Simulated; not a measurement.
TiAs:

```
As Ti
1.0
     3.68019    0.00000    0.00000
    -1.84009    3.18714    0.00000
     0.00000    0.00000    6.02367
As Ti
2 2
Direct
  0.33333 0.66667 0.25000
  0.66667 0.33333 0.75000
  0.00000 0.00000 0.00000
  0.00000 0.00000 0.50000
```

The cell is a database's computed one.

Base run:

- Program: an electronic-structure code
- Functional: r2SCAN
- Potentials or basis: built-in PAW
- Cutoff: 500 eV (not typed: the program's choice for these potentials)
- k mesh: 8 × 8 × 5
- Occupations: fermi-dirac, width 0.05 eV
- Spin: no spin polarisation
- Hubbard terms: Ti d U = 5 eV

Its results: band gap on the k mesh none (metal or under the smearing width); pressure 8.0 GPa.

Question: The run is repeated on the same cell with these changes: hubbard terms from Ti d U = 5 eV to Ti d U = 1 eV. What comes out?

Answer: Band gap on the k mesh none (metal or under the smearing width); pressure 0.9 GPa.

Caveats: U without spin polarisation on a metal has little footing; the PAW data sets come from PBE, with cores solved anew for the run's functional, which leaves a small shift of forces and pressure; the U is typed as a test and isn't derived for this compound; the density of states is complete only up to the lowest level of the last band computed.

Run times: of two timed runs behind this (inputs of 4 atoms), the shorter took 6.5 s of wall time and the longer 6.7 s, on 2 threads of Intel Xeon 6975P-C (Granite Rapids). Launch command: `dft run input.yaml --threads 2 --pin off --max-ram 5632MiB --backend cpu --events-out ev --progress --plain --runs-dir out`. The hosts were shared with other jobs. The program was a development build.
